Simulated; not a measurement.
## CsTaN₂: consecutive steps of a trajectory

The calculation used DFT PBEsol, scalar-relativistic, plane waves, PAW. Cutoff 420 eV, shifted (0.5, 0.5, 0.0 steps) 2×2×1 k-points, Fermi–Dirac smearing of 0.22 eV. The mesh is coarse. Spin–orbit coupling is left out, which can shift energies with elements as heavy as these. No spin polarisation.

16 atoms, starting at 1.10 times the perfect crystal's volume (space group I-42d, the cell as given, not relaxed at this level); Langevin thermostat at 2600 K (friction 0.02 fs⁻¹), fixed cell; 36 steps of 2 fs. The run is short and not equilibrated.

Positions in Å, velocities in 0.01 Å/fs, forces in eV/Å; dE is the potential energy from the first frame shown.

```xyz
16
Lattice="6.4159 0.0000 0.0000 0.0000 6.4159 0.0000 0.0000 0.0000 9.1356" Properties=species:S:1:pos:R:3:v100:R:3:forces:R:3 pbc="T T T" time_fs=48.00 dE_eV=0.0000 T_K=2110
Cs   -0.1943   -0.0595    4.2842   -0.4336   -0.1256   -0.7961    0.2372    0.0071    0.1985
Cs    3.3467    3.1431    0.1212    0.2816   -0.2797    0.1723   -0.1401   -0.0298   -0.1933
Cs    3.0037    0.0214    2.3030   -0.4665   -0.0818    0.5436    0.0101   -0.0632   -0.2995
Cs    0.1060    3.0139    6.7991    0.0336   -0.3896   -0.0599   -0.0826    0.1264    0.2766
Ta    0.1134    0.1598    0.0394    0.2426    0.3632   -0.1619   -2.2344   -2.1688   -2.7953
Ta    3.0133    3.0017    4.7048   -0.1996   -0.2154   -0.4675    0.9990    2.9748   -4.8327
Ta   -0.0037    3.1699    2.3326    0.0145   -0.1916    0.0779   -2.1849    1.5653   -2.6822
Ta    3.1909    0.0881    6.6360   -0.2319   -0.0981   -0.4224   -1.9099   -3.1182    5.8660
N     1.4544    2.8736    3.3623   -1.8234   -2.2605   -1.8739    2.6293    0.1402    2.3298
N     4.6007    0.3746    8.0344    1.2817   -2.4575    0.9695    0.5328   -0.8275   -1.4670
N     0.0750    1.7430    1.0040   -1.6386    0.5656   -0.2043    0.0444    1.0921    1.8074
N     2.7907    4.5270    5.7813   -0.9280    0.0731   -1.4840    0.9873    2.6774    0.4067
N     4.7326    3.0293    3.4565    0.6203    0.8635    0.1217   -0.3103   -0.0841    0.7332
N     1.5211    6.6851    7.9036   -0.3976    0.3672    0.7672    1.8157   -0.6066   -1.0155
N     6.7054    4.8934    1.0431   -0.4836    0.5887   -0.1753   -0.6830   -0.5271    1.7890
N     2.5890    1.6326    5.8232   -0.5978   -1.0106    1.6948    0.2895   -1.1578   -0.1219
16
Lattice="6.4159 0.0000 0.0000 0.0000 6.4159 0.0000 0.0000 0.0000 9.1356" Properties=species:S:1:pos:R:3:v100:R:3:forces:R:3 pbc="T T T" time_fs=50.00 dE_eV=0.2960 T_K=1878
Cs   -0.2033   -0.0614    4.2675   -0.4634   -0.0614   -0.8814    0.2220    0.0020    0.1973
Cs    3.3526    3.1394    0.1245    0.2997   -0.0900    0.1600   -0.1144   -0.0239   -0.1870
Cs    2.9949    0.0183    2.3132   -0.4097   -0.2297    0.4812    0.0187   -0.0716   -0.3453
Cs    0.1073    3.0053    6.7975    0.0968   -0.4685   -0.0994   -0.1139    0.1418    0.3053
Ta    0.1169    0.1667    0.0364    0.1044    0.3261   -0.1290   -2.6542   -2.4200   -2.4014
Ta    3.0099    2.9977    4.6954   -0.1419   -0.1887   -0.4716    0.6637    2.2175   -4.3383
Ta   -0.0025    3.1671    2.3339    0.0989   -0.0807    0.0445   -3.3361    2.0079   -3.7626
Ta    3.1868    0.0854    6.6293   -0.1816   -0.1767   -0.2469   -1.4500   -3.6928    6.4773
N     1.4209    2.8250    3.3289   -1.4054   -2.6119   -1.3770    4.3580   -0.0916    3.5716
N     4.6263    0.3244    8.0551    1.2535   -2.5584    1.0721    0.1562   -0.6482   -1.8125
N     0.0450    1.7507    0.9998   -1.3621    0.2088   -0.2216    0.0614    1.0599    1.7147
N     2.7769    4.5353    5.7497   -0.4566    0.7411   -1.6831    0.9478    2.4035    0.2368
N     4.7446    3.0439    3.4591    0.5409    0.5839    0.1684   -0.8903   -0.1536    1.0903
N     1.5125    6.6892    7.9135   -0.4341    0.0446    0.1932    2.2884   -0.6061   -1.4057
N     6.6966    4.8967    1.0437   -0.3810   -0.2501    0.2425   -0.5413   -0.5187    1.8341
N     2.5803    1.6167    5.8557   -0.2621   -0.4699    1.4904    0.3840    0.3939   -1.1747
16
Lattice="6.4159 0.0000 0.0000 0.0000 6.4159 0.0000 0.0000 0.0000 9.1356" Properties=species:S:1:pos:R:3:v100:R:3:forces:R:3 pbc="T T T" time_fs=52.00 dE_eV=0.5498 T_K=1759
Cs   -0.2125   -0.0649    4.2505   -0.4626   -0.2879   -0.8171    0.2075    0.0014    0.2028
Cs    3.3582    3.1397    0.1281    0.2618    0.1186    0.1986   -0.0892   -0.0219   -0.1818
Cs    2.9869    0.0134    2.3220   -0.3973   -0.2569    0.3993    0.0278   -0.0742   -0.3762
Cs    0.1109    2.9959    6.7958    0.2655   -0.4682   -0.0644   -0.1398    0.1555    0.3181
Ta    0.1195    0.1732    0.0333    0.1587    0.3162   -0.1825   -2.9616   -2.7367   -1.9930
Ta    3.0065    2.9957    4.6855   -0.1934   -0.0094   -0.5203    0.4893    1.6990   -3.8831
Ta   -0.0007    3.1656    2.3346    0.0762   -0.0750    0.0212   -4.0343    2.3107   -4.3576
Ta    3.1828    0.0820    6.6252   -0.2092   -0.1685   -0.1619   -0.9931   -4.3849    6.9878
N     1.3992    2.7684    3.3095   -0.7005   -3.0639   -0.5166    5.3751   -0.2495    4.2803
N     4.6510    0.2771    8.0750    1.2007   -2.1524    0.9039   -0.0907   -0.4723   -2.0201
N     0.0214    1.7565    0.9979   -0.9989    0.3675    0.0206    0.0452    1.0398    1.6163
N     2.7678    4.5484    5.7204   -0.4568    0.5508   -1.2585    0.8932    2.1172    0.0776
N     4.7504    3.0578    3.4648    0.0147    0.8126    0.4098   -1.2527   -0.1986    1.2736
N     1.5071    6.6949    7.9203   -0.0860    0.5245    0.4717    2.5983   -0.6145   -1.6610
N     6.6892    4.8910    1.0511   -0.3537   -0.3172    0.4929   -0.4183   -0.3769    1.7842
N     2.5873    1.6018    5.8857    0.9556   -0.9293    1.4476    0.3435    1.8058   -2.0679
16
Lattice="6.4159 0.0000 0.0000 0.0000 6.4159 0.0000 0.0000 0.0000 9.1356" Properties=species:S:1:pos:R:3:v100:R:3:forces:R:3 pbc="T T T" time_fs=54.00 dE_eV=0.6439 T_K=1810
Cs   -0.2229   -0.0706    4.2358   -0.5718   -0.2871   -0.6565    0.1986   -0.0030    0.2104
Cs    3.3641    3.1418    0.1315    0.3348    0.0924    0.1420   -0.0686   -0.0210   -0.1740
Cs    2.9793    0.0066    2.3314   -0.3595   -0.4233    0.5339    0.0360   -0.0757   -0.3932
Cs    0.1149    2.9884    6.7964    0.1322   -0.2870    0.1168   -0.1528    0.1673    0.3078
Ta    0.1241    0.1799    0.0285    0.2963    0.3599   -0.2932   -3.3127   -3.0283   -1.4710
Ta    3.0032    2.9952    4.6749   -0.1413   -0.0466   -0.5348    0.4169    1.3157   -3.5071
Ta   -0.0007    3.1627    2.3355   -0.0760   -0.2068    0.0743   -3.7589    2.3689   -4.1094
Ta    3.1790    0.0788    6.6221   -0.1719   -0.1557   -0.1381   -0.5304   -5.2333    7.4520
N     1.3967    2.7118    3.3112    0.4442   -2.5854    0.6784    5.2155   -0.1268    4.1274
N     4.6780    0.2314    8.0957    1.4807   -2.4078    1.1601   -0.2627   -0.2852   -2.1567
N     0.0081    1.7621    1.0014   -0.3259    0.1926    0.3218   -0.0076    0.9995    1.4918
N     2.7612    4.5617    5.6917   -0.2059    0.7659   -1.6182    0.8203    1.9531    0.0118
N     4.7531    3.0739    3.4776    0.2496    0.7940    0.8680   -1.3785   -0.2440    1.2385
N     1.5051    6.7058    7.9300   -0.0943    0.5637    0.4818    2.8949   -0.6312   -1.9256
N     6.6757    4.8832    1.0640   -0.9903   -0.4531    0.7919   -0.2947   -0.2671    1.7081
N     2.6055    1.5863    5.9108    0.8526   -0.5315    1.0093    0.1847    3.1111   -2.8109
16
Lattice="6.4159 0.0000 0.0000 0.0000 6.4159 0.0000 0.0000 0.0000 9.1356" Properties=species:S:1:pos:R:3:v100:R:3:forces:R:3 pbc="T T T" time_fs=56.00 dE_eV=0.4949 T_K=1778
Cs   -0.2339   -0.0745    4.2227   -0.5312   -0.1044   -0.6478    0.1994   -0.0144    0.2199
Cs    3.3702    3.1442    0.1351    0.2758    0.1477    0.2158   -0.0529   -0.0174   -0.1597
Cs    2.9737   -0.0033    2.3419   -0.2009   -0.5707    0.5185    0.0406   -0.0806   -0.3909
Cs    0.1172    2.9820    6.7995    0.0968   -0.3481    0.1940   -0.1479    0.1850    0.2703
Ta    0.1277    0.1857    0.0239    0.0659    0.2131   -0.1605   -3.5347   -3.3076   -0.9316
Ta    3.0011    2.9943    4.6650   -0.0714   -0.0410   -0.4501    0.4439    1.2373   -3.3912
Ta   -0.0017    3.1604    2.3354   -0.0180   -0.0298   -0.0817   -2.7527    2.1768   -3.1615
Ta    3.1759    0.0749    6.6215   -0.1356   -0.2416    0.0752   -0.4256   -5.4938    7.4960
N     1.4118    2.6631    3.3346    0.9882   -2.2529    1.5985    4.1537    0.2612    3.2753
N     4.7107    0.1832    8.1192    1.7795   -2.3942    1.1806   -0.4641   -0.0951   -2.2763
N     0.0016    1.7664    1.0093   -0.3309    0.2301    0.4596   -0.0695    0.9102    1.3128
N     2.7573    4.5763    5.6594   -0.1897    0.6957   -1.5985    0.7527    2.0288    0.1378
N     4.7588    3.0962    3.4940    0.3225    1.4248    0.7641   -1.3121   -0.3230    1.0234
N     1.5053    6.7160    7.9352    0.1383    0.4583    0.0257    3.1427   -0.6593   -2.1245
N     6.6590    4.8740    1.0869   -0.6716   -0.4554    1.4824   -0.1837   -0.1455    1.5584
N     2.6264    1.5862    5.9238    1.2411    0.5396    0.2833    0.2104    3.3372   -2.8582
16
Lattice="6.4159 0.0000 0.0000 0.0000 6.4159 0.0000 0.0000 0.0000 9.1356" Properties=species:S:1:pos:R:3:v100:R:3:forces:R:3 pbc="T T T" time_fs=58.00 dE_eV=0.1713 T_K=1918
Cs   -0.2455   -0.0764    4.2103   -0.6291   -0.0863   -0.5915    0.2071   -0.0227    0.2322
Cs    3.3764    3.1478    0.1416    0.3417    0.2096    0.4279   -0.0407   -0.0122   -0.1434
Cs    2.9707   -0.0142    2.3522   -0.1025   -0.5170    0.5135    0.0411   -0.0829   -0.3688
Cs    0.1193    2.9766    6.8041    0.1201   -0.1896    0.2659   -0.1319    0.2038    0.2144
Ta    0.1280    0.1882    0.0207   -0.0418    0.0338   -0.1625   -3.4447   -3.4352   -0.5021
Ta    2.9988    2.9941    4.6574   -0.1568    0.0244   -0.3101    0.5919    1.4028   -3.4859
Ta   -0.0025    3.1594    2.3335   -0.0577   -0.0722   -0.1046   -1.6393    1.9080   -1.8309
Ta    3.1742    0.0690    6.6241   -0.0396   -0.3395    0.1794   -0.7176   -5.0032    7.0544
N     1.4372    2.6145    3.3707    1.4637   -2.5722    1.9335    2.7834    0.7626    2.1481
N     4.7437    0.1378    8.1412    1.5108   -2.1421    1.0137   -0.6261    0.0718   -2.3258
N    -0.0042    1.7679    1.0283   -0.2506   -0.1060    1.4177   -0.1243    0.5807    0.9101
N     2.7584    4.5945    5.6291    0.2971    1.1485   -1.4143    0.6856    2.2549    0.3924
N     4.7644    3.1237    3.5094    0.2476    1.3157    0.7526   -1.1040   -0.4238    0.7125
N     1.5109    6.7219    7.9324    0.4230    0.1214   -0.3069    3.1377   -0.7010   -2.0800
N     6.6425    4.8618    1.1168   -0.9636   -0.7525    1.4906   -0.0866    0.0521    1.2939
N     2.6474    1.5996    5.9211    0.8839    0.7389   -0.5099    0.4685    2.4444   -2.2211
16
Lattice="6.4159 0.0000 0.0000 0.0000 6.4159 0.0000 0.0000 0.0000 9.1356" Properties=species:S:1:pos:R:3:v100:R:3:forces:R:3 pbc="T T T" time_fs=60.00 dE_eV=-0.1132 T_K=1684
Cs   -0.2564   -0.0786    4.1994   -0.4620   -0.1327   -0.4997    0.2161   -0.0247    0.2475
Cs    3.3839    3.1515    0.1498    0.4101    0.1570    0.3955   -0.0347   -0.0053   -0.1290
Cs    2.9701   -0.0237    2.3634    0.0477   -0.4365    0.6085    0.0365   -0.0834   -0.3404
Cs    0.1215    2.9730    6.8095    0.0943   -0.1785    0.2801   -0.1121    0.2181    0.1541
Ta    0.1266    0.1881    0.0171   -0.0896   -0.0371   -0.1945   -3.1497   -3.4595   -0.2138
Ta    2.9947    2.9957    4.6522   -0.2530    0.1375   -0.2123    0.8973    1.5843   -3.6208
Ta   -0.0052    3.1580    2.3321   -0.2058   -0.0674   -0.0216   -0.7522    1.7090   -0.5270
Ta    3.1724    0.0614    6.6274   -0.1358   -0.4203    0.1472   -1.0983   -4.2955    6.4364
N     1.4674    2.5679    3.4095    1.4680   -2.0631    1.8779    1.4922    1.2216    1.0591
N     4.7708    0.0992    8.1608    1.1945   -1.7022    0.9500   -0.6815    0.2120   -2.2970
N    -0.0081    1.7651    1.0551   -0.1438   -0.2032    1.2201   -0.1725    0.1188    0.3768
N     2.7686    4.6140    5.6025    0.7113    0.8208   -1.2290    0.5806    2.5470    0.7018
N     4.7700    3.1501    3.5273    0.3298    1.3189    1.0083   -0.8461   -0.5231    0.3664
N     1.5229    6.7190    7.9220    0.7532   -0.4142   -0.7147    2.8902   -0.7376   -1.8323
N     6.6292    4.8483    1.1472   -0.3644   -0.5814    1.5317   -0.0181    0.2735    0.9786
N     2.6644    1.6127    5.9070    0.8330    0.4889   -0.8378    0.7524    1.2449   -1.3604
```

Problem. What is the next frame? The thermostat's random kicks make it one of many possible.

Solution.
```xyz
16
Lattice="6.4159 0.0000 0.0000 0.0000 6.4159 0.0000 0.0000 0.0000 9.1356" Properties=species:S:1:pos:R:3:v100:R:3:forces:R:3 pbc="T T T" time_fs=62.00 dE_eV=-0.3328 T_K=1957
Cs   -0.2648   -0.0810    4.1901   -0.3777   -0.1034   -0.4259    0.2191   -0.0287    0.2734
Cs    3.3943    3.1549    0.1588    0.6297    0.1920    0.5088   -0.0354    0.0017   -0.1238
Cs    2.9716   -0.0308    2.3766    0.1058   -0.2679    0.7120    0.0292   -0.0897   -0.3115
Cs    0.1240    2.9699    6.8160    0.1597   -0.1297    0.3637   -0.0925    0.2268    0.0959
Ta    0.1261    0.1872    0.0137    0.0402   -0.0573   -0.1464   -2.7914   -3.3836   -0.0737
Ta    2.9899    2.9990    4.6469   -0.2196    0.1884   -0.3216    1.3128    1.8421   -3.5308
Ta   -0.0092    3.1568    2.3319   -0.1922   -0.0514    0.0086   -0.2029    1.7109    0.5598
Ta    3.1683    0.0504    6.6311   -0.2821   -0.6752    0.2216   -1.3452   -3.6129    5.7822
N     1.4962    2.5356    3.4464    1.3359   -1.1508    1.7434    0.4210    1.4847    0.1142
N     4.7932    0.0658    8.1746    1.0428   -1.6334    0.4368   -0.6135    0.3194   -2.1673
N    -0.0115    1.7690    1.0759   -0.2068    0.5484    0.8258   -0.2081   -0.4376   -0.1896
N     2.7867    4.6399    5.5776    1.0891    1.7762   -1.2416    0.4448    2.6976    0.9448
N     4.7749    3.1796    3.5523    0.1859    1.6259    1.4652   -0.5767   -0.6480   -0.0177
N     1.5412    6.7100    7.9070    1.0429   -0.4865   -0.7598    2.4341   -0.7753   -1.4281
N     6.6216    4.8399    1.1785   -0.3945   -0.2493    1.5808    0.0209    0.4755    0.6681
N     2.6815    1.6224    5.8907    0.8897    0.4113   -0.7350    0.9837    0.2170   -0.5959
```

Wall-clock times with 16 atoms in the input: PBEsol single point, 3.2 s; PBEsol dynamics run, 82 s. They ran on 4 threads (processor not recorded). Launch command: `dft run input.yaml --threads 4 --pin off --max-ram 5120MiB --backend cpu --events-out ev --progress --plain --runs-dir out`. The times give a sense of scale, and aren't a controlled comparison. The program was a development build.
